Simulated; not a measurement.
Take a crystal in which In has been replaced by Ga on all its sites, with the cell rescaled by a rough guess (in some cases also distorted within its space group) and nothing relaxed:

```
Ga Bi
1.0
     0.00000    3.39384    3.39384
     3.39384    0.00000    3.39384
     3.39384    3.39384    0.00000
Ga Bi
1 1
Direct
  0.00000 0.00000 0.00000
  0.25000 0.25000 0.25000
```

These are results of an electronic-structure code, DFT PBE, scalar-relativistic, plane waves, PAW, not measurements.

Plane waves to 420 eV, a k mesh through Γ of 12×12×12 on the computed 2-atom cell and Gaussian smearing (0.10 eV); no spin polarisation.

(1) What pressure does the cell carry?

(2) Is it a metal on this mesh?

(3) What is its energy against the elements in their standard states?

Spin-orbit coupling is left out, which matters for the bands of heavy elements.

## Answers

(1) The pressure is -3.8 GPa (positive in compression), so the cell would contract.

(2) Yes, a band crosses the Fermi level.

(3) +0.081 eV/atom at this unrelaxed geometry, with the elements in the same functional.

Run times: 3 timed runs behind this (inputs of 2 to 4 atoms) took 6.2 to 28 s of wall time each, on one thread (processor not recorded). For example: PBE single point, 6.2 s. The program was a development build.
